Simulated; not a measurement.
The system is Sn2Ir.

```
CELL_PARAMETERS angstrom
0.00000 3.16900 3.16900
3.16900 0.00000 3.16900
3.16900 3.16900 0.00000
ATOMIC_POSITIONS crystal
Ir 0.00000 0.00000 0.00000
Sn 0.75000 0.75000 0.75000
Sn 0.25000 0.25000 0.25000
```

| Item | Value |
| --- | --- |
| Program | unnamed code |
| Task | relaxation of cell and atoms |
| Functional | LDA |
| Potentials or basis | built-in PAW |
| Cutoff | 420 eV (not typed: the program's choice for these potentials) |
| k mesh | 7 × 7 × 7 |
| Occupations | fermi-dirac, width 0.05 eV |
| Spin | no spin polarisation |

At the start: volume 21.22 Å³/atom.

**Question.** How do energy, volume and symmetry change on relaxing?

**Answer.** It ends after 4 steps and the volume is 20.81 Å³/atom (-1.9 %); space group Fm-3m (No. 225, to 0.05 Å).

The path:
```
step  energy change (eV)  largest force (eV/Å)  volume (Å³)
   1              0.0000                0.0000        63.65
   2             -0.0098                0.0000        62.55
   3             -0.0099                0.0000        62.44
   4             -0.0093                0.0000        62.44
```

Final structure:
```yaml
crystal:
  lattice:
    - [0.00000, 3.14877, 3.14877]
    - [3.14877, 0.00000, 3.14877]
    - [3.14877, 3.14877, 0.00000]
  atoms:
    - { symbol: Ir, position: [0.00000, 0.00000, 0.00000] }
    - { symbol: Sn, position: [0.75000, 0.75000, 0.75000] }
    - { symbol: Sn, position: [0.25000, 0.25000, 0.25000] }
```

Caveat: the plane-wave basis is chosen anew once the cell has moved, so the energies of steps on either side of that aren't comparable; the PAW data sets come from PBE, with cores solved anew for the run's functional, which leaves a small shift of forces and pressure.

A run of the LDA cell relaxation behind this (3 atoms in its input) took 6.8 s on one thread of Intel Xeon at 2.3 GHz, with a peak memory of 0.38 GiB. Launch command: `dft run input.yaml --threads 1 --pin off --max-ram 3584MiB --backend cpu --events-out ev --progress --plain --runs-dir out`. The host was shared, so the time is rough. The program was a development build.
